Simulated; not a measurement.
## Calculated gradients around a point defect for SiC with indium replacing Si

Defect: indium replacing Si, cell charge -1, 54 atoms; a supercell of SiC (zinc blende type, F-43m) built from an entry of the Crystallography Open Database (COD), with the ions relaxed around the defect (PBE).

Space group F-43m (No. 216); a = 13.0740 Å.

| site | Wyckoff | site symmetry | x | y | z |
| --- | --- | --- | --- | --- | --- |
| In | 4a | -43m | 0.0000 | 0.0000 | 0.0000 |
| Si2 | 48h | ..m | 0.1676 | 0.9985 | 0.1676 |
| Si5 | 16e | .3m | 0.3330 | 0.8330 | 0.1670 |
| Si9 | 16e | .3m | 0.6666 | 0.6666 | 0.3334 |
| Si15 | 24f | 2.mm | 0.5000 | 0.6670 | 0.5000 |
| C28 | 16e | .3m | 0.0928 | 0.9072 | 0.0928 |
| C29 | 24g | 2.mm | 0.2500 | 0.9169 | 0.2500 |
| C33 | 48h | ..m | 0.5833 | 0.7502 | 0.4167 |
| C41 | 16e | .3m | 0.4166 | 0.5834 | 0.4166 |
| C54 | 4c | -43m | 0.7500 | 0.2500 | 0.7500 |

One atom of each set is listed; the run and its k-mesh use a cell of 54 atoms with edges of 9.24, 9.24, 9.24 Å.

Method: Kohn–Sham DFT, PBE, plane waves and PAW, scalar-relativistic, 420 eV cutoff, Γ-centred 3×3×3 k-points, Fermi–Dirac smearing 0.01 eV, cell charge -1.

Conventions: |V_zz| ≥ |V_yy| ≥ |V_xx|, η = (V_xx − V_yy)/V_zz, C_Q = eQV_zz/h.

Moments used: Q(115In) = 772.0 mb. A dash for C_Q marks nuclei without such a moment.

**Question.** List the sites by distance from the defect with their parameters.

**Answer.** The run is not spin-polarised.

```
site  atoms alike  distance (Å)  to the next image (Å)  V_zz (10²¹ V/m²)     η  C_Q (MHz)
  In            1          0.00                   9.24              0.00     –          0
 C28            4          2.10                   7.63             -0.22  0.00          –
 Si2           12          3.10                   6.15              1.42  0.82          –
 C33           12          3.61                   6.45             0.064  0.10          –
Si15            6          4.35                   6.89             -0.21  0.73          –
 C29            6          4.75                   4.75             -0.88  0.13          –
 Si9            4          5.34                   5.34              0.10  0.00          –
 Si5            4          5.34                   5.34              0.32  0.00          –
 C41            4          5.66                   5.66            <0.005     –          –
 C54            1          5.66                   5.66              0.00     –          –
```

In the pure host every site is cubic and has no gradient, so all of these come from the defect and its images.

The impurity has 4 C at 2.10 Å.

The defect repeats with the cell of 54 atoms, so it feels its images. C29, Si9, Si5, C41 and C54 lie about as near to a second image as to the first, so V_zz and η there (zeros too) aren't those beside a lone defect. The relaxation keeps the site symmetry -43m of the start, so the impurity can't leave its site; a start off the site could end lower. A uniform background compensates the cell's charge. Without spin–orbit coupling (the program notes it for In) the gradients can shift by some per cent, and by up to a factor of two as the program warns. The cell keeps the host's lattice, and with the defect in it the PBE pressure is 6 GPa (in a charged cell this depends on the convention for the mean potential).

Run time: the run behind this (54 atoms in its input) needed 3 min (wall time) on one thread of Arm Neoverse V1, with a peak memory of 1.1 GiB. Launch command: `dft run input.yaml --threads 1 --pin off --max-ram 3072MiB --backend cpu --events-out ev --progress --plain --runs-dir out`. The machine was shared, so the time is rough. The program was a development build.
